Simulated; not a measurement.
# GaSe: the effect of functional

Crystal: GaSe.

```
Se Ga
1.0
     3.74200    0.00000    0.00000
    -1.87100    3.24067    0.00000
     0.00000    0.00000   15.91900
Se Ga
4 4
Direct
  0.66667 0.33333 0.40000
  0.33333 0.66667 0.90000
  0.66667 0.33333 0.10000
  0.33333 0.66667 0.60000
  0.66667 0.33333 0.82300
  0.33333 0.66667 0.32300
  0.66667 0.33333 0.67700
  0.33333 0.66667 0.17700
```

Alike in all runs:

| Property | Result |
| --- | --- |
| Program | unnamed code |
| Task | band structure |
| Potentials or basis | built-in PAW |
| Cutoff | 420 eV (not typed: the program's choice for these potentials) |
| k mesh | 6 × 6 × 2 |
| Occupations | fermi-dirac, width 0.05 eV |
| Spin | no spin polarisation |

Question: One run gave: gap on the mesh 1.21 eV; pressure 3.0 GPa; largest force 1.25 eV/Å. Which functional did it use?
A. PBE
B. BLYP
C. revPBE
D. PBEsol
E. LDA

Answer: A.

| functional | gap on the mesh (eV) | pressure (GPa) | largest force (eV/Å) |
| --- | --- | --- | --- |
| LDA | 0.98 | -1.8 | 1.23 |
| PBE | 1.21 | 3.0 | 1.25 |
| PBEsol | 1.11 | 0.1 | 1.24 |
| RPBE | 1.36 | 5.0 | 1.26 |
| revPBE | 1.32 | 4.5 | 1.26 |
| BLYP | 1.16 | 6.3 | 1.22 |

Caveats: forces of over 1 eV/Å show positions far from the minimum, so gaps and moduli don't describe the material at rest; the PAW data sets come from PBE, with cores solved anew for the run's functional, which leaves a small shift of forces and pressure (some runs); this functional lacks dispersion, which binds the layers, so the pressure and a relaxed spacing across them are unreliable (some runs).

Wall-clock times with 8 atoms in the input: PBEsol band structure, 11 s; BLYP band structure, 11 s; RPBE band structure, 11 s; PBE band structure, 11 s; LDA band structure, 19 s; revPBE band structure, 20 s. They ran on 4 threads of Arm Neoverse V2. The times give a sense of scale, and aren't a controlled comparison. The hosts were shared with other jobs. The program was a development build.
